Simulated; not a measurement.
Runs of the program on YSi. Symmetry: Cmcm, No. 63, orthorhombic system. Conventional cell: a = 4.287 Å, b = 10.568 Å, c = 3.834 Å, α = 90.00°, β = 90.00°, γ = 90.00°. Y (site symmetry m2m) has 7 Si at 2.96 to 3.13 Å as nearest neighbours. Around Si (site symmetry m2m) lie 2 Si at 2.49 Å. The cell is a database's computed one.

```tsv
task	level	U	cell	k mesh	cutoff (eV)	atoms under strain	points for each segment of the path	hubbard projectors	double counting	gap on the mesh (eV)	pressure (GPa)	largest force (eV/Å)
relaxation of cell and atoms	PBEsol	-	relaxed	7 × 7 × 7	420	-	-	-	-	-	0.0	-
elastic constants	LDA	-	as given	6 × 6 × 6	420	relaxed	-	-	-	none	(a)	-
band structure	r2SCAN+U	Y d U = 8 eV	as given	7 × 7 × 7	500	-	14	ortho-atomic (the default)	fll (the default)	none	12.3	0.50
band structure	r2SCAN	-	as given	7 × 7 × 7	500	-	14	-	-	none	0.1	(b)
band structure	PBEsol+U	Y d U = 6.2 eV	as given	7 × 7 × 7	420	-	14	ortho-atomic (the default)	fll (the default)	none	5.9	0.27
```

Alike in all rows: potentials or basis built-in PAW; no spin polarisation; smearing fermi-dirac 0.05 eV.

Question: Estimate the missing entries.

Answer: (a) -4.7; (b) 0.04.

Caveats: the PAW data sets come from PBE, with cores solved anew for the run's functional, which leaves a small shift of forces and pressure; U without spin polarisation on a metal has little footing (some runs); the U is typed as a test and isn't derived for this compound (some runs); the plane-wave basis is chosen anew once the cell has moved, so the energies of steps on either side of that aren't comparable (some runs); the cell is more than 3 GPa from zero pressure, which shifts response properties (some runs); elastic constants of metals need much finer meshes, so these are rough (some runs).

A k mesh can miss the band edges, and the runs leave out spin-orbit coupling on Y.

A gap of «none» marks a metal or a gap under the smearing width.

Runs at the PBE level aren't shown here.

Wall time of the runs with 4 atoms in the input: PBEsol+U band structure, 24 s; r2SCAN+U band structure, 44 s; r2SCAN band structure, 45 s; PBEsol cell relaxation, 49 s; LDA elastic-constant run, 7.4 min. They ran on 2 threads of Intel Xeon at 2.5 GHz (Skylake/Cascade Lake). Launch command: `dft run input.yaml --threads 2 --pin off --max-ram 5120MiB --backend cpu --events-out ev --progress --plain --runs-dir out`. The times give a sense of scale, and aren't a controlled comparison. The hosts were shared with other jobs. The program was a development build.
